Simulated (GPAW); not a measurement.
# GaAs (P6_3mc) in GPAW: further runs

Aim: see how the results for GaAs move with the level of theory and the settings. Levels: vdW-DF2, BP86, revPBE, PBE. Tasks: equation of state, band structure.

Program: GPAW 26.7.0. These are calculated values, not measurements. Logs are shortened: lines on timing, memory, paths and dates and some standing lists are left out, and cuts for length are marked. The log counts tension as positive stress, the text compression.

## (1) The structure

The structure is hexagonal, space group P6_3mc (No. 186). Conventional cell: a = 3.994 Å, b = 3.994 Å, c = 6.586 Å, α = 90.00°, β = 90.00°, γ = 120.00°. As (site symmetry 3m) is surrounded by 4 Ga at 2.45 to 2.46 Å. Ga (site symmetry 3m) has 4 As at 2.45 to 2.46 Å as nearest neighbours.

Measurements of this composition are mostly on another form, of space group No. 216.

## (2) Equation of state, vdW-DF2

The input, run.py:

```python
from ase.eos import EquationOfState
from ase.io import Trajectory, read
from ase.units import GPa
from gpaw import GPAW, PW

atoms = read('POSCAR')

traj = Trajectory('eos.traj', 'w')
volumes, energies = [], []
for x in [0.94, 0.96, 0.98, 1.0, 1.02, 1.04, 1.06]:
    a = atoms.copy()
    a.set_cell(atoms.cell * x**(1 / 3), scale_atoms=True)
    calc = GPAW(mode=PW(600),
                xc={'name': 'vdW-DF2', 'backend': 'libvdwxc'},
                kpts={'size': (6, 6, 3), 'gamma': True},
                occupations={'name': 'fermi-dirac', 'width': 0.05},
                nbands=18,
                convergence={'density': 1e-05, 'energy': 1e-05},
                maxiter=150,
                txt=f'eos-{x:.2f}.txt')
    a.calc = calc
    energies.append(a.get_potential_energy(force_consistent=True))
    volumes.append(a.get_volume())
    calc.write(f'eos-{x:.2f}.gpw')
    traj.write(a)
    print(f'{x:.2f} {volumes[-1]:10.4f} A^3 {energies[-1]:14.6f} eV', flush=True)

v0, e0, B = EquationOfState(volumes, energies, eos='birchmurnaghan').fit()
print(f'V0 = {v0:.4f} A^3, E0 = {e0:.6f} eV, B0 = {B / GPa:.2f} GPa')
```

The input, POSCAR:

```
GaAs
1.0
    3.9935904432      0.0000000000      0.0000000000
   -1.9967952216      3.4585507761      0.0000000000
    0.0000000000      0.0000000000      6.5861091900
As Ga
2 2
Direct
    0.6666666667      0.3333333333      0.8740159000
    0.3333333333      0.6666666667      0.3740159000
    0.6666666667      0.3333333333      0.4999841000
    0.3333333333      0.6666666667      0.9999841000
```

Potentials or basis: GPAW PAW data sets (gpaw-data 1.2.1), pw.

Run with:

```
$ OMP_NUM_THREADS=1 python run.py
```

Output:

```text
__  _  _
 | _ |_)|_||  |
 |__||  | ||/\| - 26.7.0

Input parameters:
  mode=PW(ecut=600.0),
  convergence={'density': 1e-05, 'energy': 1e-05},
  kpts=MonkhorstPack(size=(6, 6, 3), gamma=True),
  maxiter=150,
  nbands=18,
  occupations=Occupations(name='fermi-dirac', width=0.05),
  xc=XC(name='vdW-DF2', backend='libvdwxc')

Diagonalizing LCAO Hamiltonian
Converting LCAO to pw mode

        Ga
            As

            Ga
        As

Atoms  # Å, Bohr magnetons
|   | symbol |         x |        y |        z |    initial magnetic moments |
|---|--------|-----------|----------|----------|-----------------------------|
| 0 |     As |  1.956033 | 1.129316 | 5.638854 | ( 0.0000,  0.0000,  0.0000) |
| 1 |     As | -0.000000 | 2.258632 | 2.413024 | ( 0.0000,  0.0000,  0.0000) |
| 2 |     Ga |  1.956033 | 1.129316 | 3.225728 | ( 0.0000,  0.0000,  0.0000) |
| 3 |     Ga | -0.000000 | 2.258632 | 6.451558 | ( 0.0000,  0.0000,  0.0000) |

Unit cell  # Å
| periodic |         x |        y |        z |  lengths |     angles |
|----------|-----------|----------|----------|----------|------------|
|      yes |  3.912066 | 0.000000 | 0.000000 | 3.912066 |  90.000000 |
|      yes | -1.956033 | 3.387948 | 0.000000 | 3.912066 |  90.000000 |
|      yes |  0.000000 | 0.000000 | 6.451661 | 6.451661 | 120.000000 |

Number of symmetries: 6
Symmetry operations  # r_c * U_cc + t_c -> r_c
|   | kind |            matrix            |
|---|------|------------------------------|
| 0 |  σ   |  1, 1, 0,  0,-1, 0,  0, 0, 1 |
| 1 |  E   |  1, 0, 0,  0, 1, 0,  0, 0, 1 |
| 2 |  C3  |  0, 1, 0, -1,-1, 0,  0, 0, 1 |
| 3 |  σ   |  0,-1, 0, -1, 0, 0,  0, 0, 1 |
| 4 |  σ   | -1, 0, 0,  1, 1, 0,  0, 0, 1 |
| 5 |  C3  | -1,-1, 0,  1, 0, 0,  0, 0, 1 |

BZ-sampling:
  Number of BZ points: 108
  Number of IBZ points: 17

  Monkhorst-Pack size: [6, 6, 3]
  Monkhorst-Pack shift: [0.08333333333333333, 0.08333333333333333, 0.0]

K-points  # in reciprocal-cell coordinates
|     |                                coordinates |     weight |
|-----|--------------------------------------------|------------|
|   0 | (  0.00000000,   0.00000000,   0.00000000) | 0.00925926 |
|   1 | (  0.00000000,   0.00000000,   0.33333333) | 0.01851852 |
|   2 | (  0.16666667,   0.00000000,  -0.33333333) | 0.05555556 |
|   3 | (  0.16666667,   0.00000000,   0.00000000) | 0.05555556 |
|   4 | (  0.16666667,   0.00000000,   0.33333333) | 0.05555556 |
|   5 | (  0.33333333,  -0.16666667,   0.00000000) | 0.05555556 |
|   6 | (  0.33333333,  -0.16666667,   0.33333333) | 0.11111111 |
|   7 | (  0.33333333,   0.00000000,  -0.33333333) | 0.05555556 |
|   8 | (  0.33333333,   0.00000000,   0.00000000) | 0.05555556 |
|   9 | (  0.33333333,   0.00000000,   0.33333333) | 0.05555556 |
| ... |                                            |            |
|  16 | (  0.50000000,   0.50000000,   0.33333333) | 0.05555556 |

Plane wave coefficients: 2868
Cutoff: 600.0 eV

Spin-components: 1 (collinear spins)
Bands:           18
Projectors:      20
Spin-degeneracy: 2
Datatype:        complex128

Parallelization:
  kpt:    1
  domain: 1
  band:   1

Density:
  Valence electrons: 16.0
  Components: 1
  Grid points: [24 24 40]
  Charge: 0.0  # |e|

Potential:
  Grid points: [24 24 40]

species:
  As:
    name:    Arsenic
    Z:       33.0
    valence: 5
    core:    28
    charge:  0.0  # [|e|]
    compensation charges:
      type: gauss
      rc: 0.33  # [Å]
      lmax: 2
    cutoffs:
      filter: 1.87  # [Å]
      core: 2.96  # [Å]
    projectors
    | kind |    occ | energy [eV] | rcut [Å] |
    |------|--------|-------------|----------|
    |   4s |  2.000 |     -14.487 |    1.058 |
    |   4p |  3.000 |      -5.196 |    1.058 |
    |    s |        |      12.725 |    1.058 |
    |    p |        |      22.016 |    1.058 |
    |    d |        |       0.000 |    1.058 |

    Using partial waves for As as LCAO basis

  Ga:
    name:    Gallium
    Z:       31.0
    valence: 3
    core:    28
    charge:  0.0  # [|e|]
    compensation charges:
      type: gauss
      rc: 0.37  # [Å]
      lmax: 2
    cutoffs:
      filter: 2.06  # [Å]
      core: 4.17  # [Å]
    projectors
    | kind |    occ | energy [eV] | rcut [Å] |
    |------|--------|-------------|----------|
    |   4s |  2.000 |      -8.945 |    1.164 |
    |   4p |  1.000 |      -2.580 |    1.164 |
    |    s |        |      18.266 |    1.164 |
    |    p |        |      24.631 |    1.164 |
    |    d |        |       0.000 |    1.164 |

    Using partial waves for Ga as LCAO basis

Reference energy: -228775.290258  # eV

eigensolver:
  PPCG
  Converge bands: occupied
  niter=2

density mixing:
  MSR1-Mixer
  Pratt-step length: 0.05
  Maximum mixing coefficient: 0.75
  Old densities: 10
  SVD Regularization: 0.005
  Good broyden scale: 1.0
  Trust region scale: 1.0
  Backstep threshold: 4.0
  History deletion threshold: 6.0
  Fourier metric: weight=20.0, sigma=0.015

occupation numbers:
  Fermi-Dirac:
    width: 0.0500  # eV

poisson solver:
  ecut: 4800.0  # eV

xc functional:
  name: vdW-DF2 with libvdwxc
  Mode: serial
  Semilocal: GGA_X_RPW86+LDA_C_PW with 2 nearest neighbor stencil
  Local blocksize: 48 x 48 x 80
  PAW datasets: PBE

convergence criteria:
- Maximum integral of absolute [dens]ity change: 1e-05 electrons / valence electron
- Maximum [total energy] change in last 3 cyles: 1e-05 eV / valence electron
- Maximum integral of absolute [eigenst]ate change: 4e-08 eV^2 / valence electron
maximum number of iterations: 150

SCF iterations
|iter     | |      energy | eigst |  dens |
|---------|-|-------------|-------|-------|
|iter:   1| | -282.295023 | -0.44 |       |
|iter:   2| | -282.225649 | -2.65 | -0.85 |
|iter:   3| | -281.832192 | -1.78 | -0.89 |
|iter:   4| | -281.829051 | -3.18 | -1.49 |
|iter:   5| | -281.830615 | -4.01 | -1.94 |
|iter:   6| | -281.830748 | -4.86 | -2.59 |
|iter:   7| | -281.830754c| -6.81 | -3.43 |
|iter:   8| | -281.830755c| -7.46c| -3.86 |
|iter:   9| | -281.830755c| -7.59c| -4.47 |
|iter:  10| | -281.830755c| -7.91c| -5.03c|

Converged in 10 steps
Energy contributions relative to reference atoms: (reference = -228775.290258)

Energy contributions:
  Kinetic:          93.853747
  Coulomb:         -82.965640
  Zero:             -0.013373
  External:          0.000000
  Xc:             -292.705486
  Entropy:          -0.000007
  Spinorbit:         0.000000
  ----------------------------
  Free energy:    -281.830758
  Extrapolated:   -281.830755

dipole moment: (-0.000034, -0.000057, 20.394506)  # |e|*Ang

Fermi level: 6.153
Eigenvalues  # (at kpt = [0.000, 0.000, 0.000])
| band index |      eig [eV] | occ [0-2] |
|------------|---------------|-----------|
|          0 |        -7.522 |     2.000 |
|          1 |        -5.788 |     2.000 |
|          2 |        -1.285 |     2.000 |
|          3 |         4.403 |     2.000 |
|          4 |         4.403 |     2.000 |
|          5 |         5.529 |     2.000 |
[... 8 lines left out ...]
|         14 |        11.327 |     0.000 |
|         15 |        13.193 |     0.000 |
|        ... |               |           |
|         17 |        14.068 |     0.000 |

Gap: 0.833 eV
Transition (v -> c):
  (s=0, k=0, n=7, [0.00, 0.00, 0.00]) -> (s=0, k=0, n=8, [0.00, 0.00, 0.00])
No difference between direct/indirect transitions
# Writing to eos-0.94.gpw (mode='')
```

It took 1.7 min on 1 thread of Arm Neoverse V2, shared host; peak memory 0.48 GiB.

Results:

* Equilibrium volume: outside the volumes run

Energy against volume, from the lowest point:
| volume (Å³/atom) | energy (meV/atom) |
| --- | --- |
| 21.377 | 161.39 |
| 21.832 | 120.88 |
| 22.287 | 86.65 |
| 22.742 | 58.08 |
| 23.197 | 34.52 |
| 23.652 | 15.33 |
| 24.106 | 0.00 |

Caveat: the PAW data sets were made with another functional, which shifts forces and pressure a little.

## (3) Band structure, BP86, spin-orbit coupling, no magnetisation

The input, run.py:

```python
import numpy as np
from ase.dft.bandgap import bandgap
from ase.io import read, write
from ase.units import GPa
from gpaw import GPAW, PW, setup_paths
from gpaw.spinorbit import soc_eigenstates

setup_paths.insert(0, '.')

atoms = read('GaAs.cif')

calc = GPAW(mode=PW(600),
            xc='GGA_X_B88+GGA_C_P86',
            kpts={'size': (6, 6, 3), 'gamma': True},
            occupations={'name': 'fermi-dirac', 'width': 0.05},
            nbands=18,
            convergence={'density': 1e-05, 'energy': 1e-05},
            maxiter=150,
            txt='gpaw.txt')
atoms.calc = calc
energy = atoms.get_potential_energy()
forces = atoms.get_forces()
stress = atoms.get_stress()
calc.write('gs.gpw')
write('result.traj', atoms)
print(f'Energy: {energy:.6f} eV')
print('Forces (eV/A):')
print(forces.round(4))
print('Stress (GPa):', (stress / GPa).round(3))
print('Fermi level:', round(calc.get_fermi_level(), 4), 'eV')
print(f'Gap: {bandgap(calc)[0]:.4f} eV, direct: {bandgap(calc, direct=True)[0]:.4f} eV')

path = atoms.cell.bandpath('GMKGALHA,LM,KH', npoints=60, eps=1e-4)
bs_calc = calc.fixed_density(kpts=path, symmetry='off', nbands=34,
                             convergence={'bands': 'CBM+6.0', 'eigenstates': 1e-6}, txt='bands.txt')
bs = bs_calc.band_structure()
bs.write('bs.json')
print(f'Gap on the path: {bandgap(bs_calc)[0]:.4f} eV')

soc = soc_eigenstates(bs_calc, theta=0, phi=0)
np.savetxt('soc_bands.dat', soc.eigenvalues(), fmt='%.4f')
mesh = soc_eigenstates('gs.gpw', theta=0, phi=0)
np.savetxt('soc_mesh.dat', mesh.eigenvalues(), fmt='%.4f')
print('Fermi level with spin-orbit coupling:', round(mesh.fermi_level, 4), 'eV')
```

The input, GaAs.cif:

```cif
data_GaAs
_cell_length_a 3.99359044
_cell_length_b 3.99359044
_cell_length_c 6.58610919
_cell_angle_alpha 90.00000000
_cell_angle_beta 90.00000000
_cell_angle_gamma 120.00000000
_space_group_name_H-M_alt 'P1'
_space_group_name_Hall 'P 1'
_space_group_IT_number 1
loop_
_space_group_symop_operation_xyz
'x,y,z'
loop_
_atom_site_label
_atom_site_type_symbol
_atom_site_symmetry_multiplicity
_atom_site_Wyckoff_symbol
_atom_site_fract_x
_atom_site_fract_y
_atom_site_fract_z
_atom_site_occupancy
As1 As 1 a 0.6666666667 0.3333333333 0.8740159000 1
As2 As 1 a 0.3333333333 0.6666666667 0.3740159000 1
Ga1 Ga 1 a 0.6666666667 0.3333333333 0.4999841000 1
Ga2 Ga 1 a 0.3333333333 0.6666666667 0.9999841000 1
```

Potentials or basis: PAW data sets generated in the run's folder for this functional, pw.

Run with:

```
$ gpaw-setup -f GGA_X_B88+GGA_C_P86 As Ga
$ OMP_NUM_THREADS=1 python run.py
```

Wall time 53 s (1 thread of Arm Neoverse V2, shared host); peak memory 0.37 GiB.

The run converged. Its results:

| Item | Value |
| --- | --- |
| Free energy | -15.8728 eV |
| Pressure | 4.0 GPa |
| Largest force | 0.024 eV/Å |
| Band gap on the k mesh | 0.33 eV, direct |
| Band gap along the path | 0.33 eV, direct |

Forces on the atoms (eV/Å):
```
As   0.000  0.000 -0.024
As   0.000  0.000 -0.024
Ga   0.000  0.000  0.024
Ga   0.000  0.000  0.024
```

Stress tensor (GPa, compression positive):
```
4.02 0.00 0.00
0.00 4.02 0.00
0.00 0.00 3.88
```

Levels at the corners of the path, in eV from the valence-band top:
```csv
point,band 14,band 15,band 16,band 17,band 18,band 19
Γ,-0.10,0.00,0.00,0.33,0.33,0.60
M,-2.53,-1.33,-1.33,1.23,1.23,2.19
K,-3.15,-2.91,-2.91,2.15,2.15,4.41
Γ,-0.10,0.00,0.00,0.33,0.33,0.60
A,-0.72,-0.72,-0.72,1.32,1.32,1.32
L,-2.17,-2.17,-2.17,1.18,1.18,1.18
H,-1.88,-1.83,-1.83,1.93,1.93,1.97
A,-0.72,-0.72,-0.72,1.32,1.32,1.32
L,-2.17,-2.17,-2.17,1.18,1.18,1.18
M,-2.53,-1.33,-1.33,1.23,1.23,2.19
K,-3.15,-2.91,-2.91,2.15,2.15,4.41
H,-1.88,-1.83,-1.83,1.93,1.93,1.97
```

Caveat: spin-orbit coupling was added after a scalar SCF, so levels and gaps hold it while energy, forces, pressure and moments don't; this program's spin-orbit splittings come out too wide for heavy elements.

## (4) Band structure, revPBE, spin-orbit coupling, no magnetisation

run.py, as its differences from that of step 3:

```diff
@@ -4,6 +4,4 @@
 from ase.units import GPa
-from gpaw import GPAW, PW, setup_paths
+from gpaw import GPAW, PW
 from gpaw.spinorbit import soc_eigenstates
-
-setup_paths.insert(0, '.')
 
@@ -12,3 +10,3 @@
 calc = GPAW(mode=PW(600),
-            xc='GGA_X_B88+GGA_C_P86',
+            xc='revPBE',
             kpts={'size': (6, 6, 3), 'gamma': True},
@@ -32,3 +30,3 @@
 
-path = atoms.cell.bandpath('GMKGALHA,LM,KH', npoints=60, eps=1e-4)
+path = atoms.cell.bandpath('GMKGALHA,LM,KH', npoints=100, eps=1e-4)
 bs_calc = calc.fixed_density(kpts=path, symmetry='off', nbands=34,
```

The input, GaAs.cif:

```cif
data_GaAs
_cell_length_a 3.99359044
_cell_length_b 3.99359044
_cell_length_c 6.58610919
_cell_angle_alpha 90.00000000
_cell_angle_beta 90.00000000
_cell_angle_gamma 120.00000000
_space_group_name_H-M_alt 'P6_3mc'
_space_group_name_Hall 'P 6c -2c'
_space_group_IT_number 186
loop_
_space_group_symop_operation_xyz
'x,y,z'
'x-y,x,z+1/2'
'-y,x-y,z'
'-x,-y,z+1/2'
'-x+y,-x,z'
'y,-x+y,z+1/2'
'y,x,z+1/2'
'x,x-y,z'
'x-y,-y,z+1/2'
'-y,-x,z'
'-x,-x+y,z+1/2'
'-x+y,y,z'
loop_
_atom_site_label
_atom_site_type_symbol
_atom_site_symmetry_multiplicity
_atom_site_Wyckoff_symbol
_atom_site_fract_x
_atom_site_fract_y
_atom_site_fract_z
_atom_site_occupancy
As1 As 2 b 0.6666666667 0.3333333333 0.8740159000 1
Ga1 Ga 2 b 0.6666666667 0.3333333333 0.4999841000 1
```

Potentials or basis: the program's PAW data sets (release 1.2.1) made for this functional, pw.

Run with:

```
$ OMP_NUM_THREADS=1 python run.py
```

Wall time 75 s (1 thread of Arm Neoverse V2, shared host); peak memory 0.47 GiB.

It converged, with:

```yaml
Free_energy: -15.2146 eV
Pressure: 5.2 GPa
Largest_force: 0.026 eV/Å
Band_gap_on_the_k_mesh: 0.50 eV, direct
Band_gap_along_the_path: 0.51 eV, direct
```

Forces on the atoms (eV/Å):
```
As   0.000  0.000 -0.026
As   0.000  0.000 -0.026
Ga   0.000  0.000  0.026
Ga   0.000  0.000  0.026
```

Stress tensor (GPa, compression positive):
```
5.27 0.00 0.00
0.00 5.27 0.00
0.00 0.00 5.03
```

Levels at the corners of the path, in eV from the valence-band top:
```
point  band 14  band 15  band 16  band 17  band 18  band 19
    Γ    -0.10     0.00     0.00     0.51     0.51     0.69
    M    -2.53    -1.33    -1.33     1.29     1.29     2.27
    K    -3.15    -2.91    -2.91     2.19     2.19     4.48
    Γ    -0.10     0.00     0.00     0.51     0.51     0.69
    A    -0.72    -0.72    -0.72     1.42     1.42     1.42
    L    -2.18    -2.18    -2.18     1.26     1.26     1.26
    H    -1.88    -1.83    -1.83     1.99     1.99     2.02
    A    -0.72    -0.72    -0.72     1.42     1.42     1.42
    L    -2.18    -2.18    -2.18     1.26     1.26     1.26
    M    -2.53    -1.33    -1.33     1.29     1.29     2.27
    K    -3.15    -2.91    -2.91     2.19     2.19     4.48
    H    -1.88    -1.83    -1.83     1.99     1.99     2.02
```

Caveat: spin-orbit coupling was added after a scalar SCF, so levels and gaps hold it while energy, forces, pressure and moments don't; this program's spin-orbit splittings come out too wide for heavy elements. Expect the measured gap to be larger: semilocal functionals such as revPBE lack the derivative discontinuity.

(Part 1 of 2 ends here.)
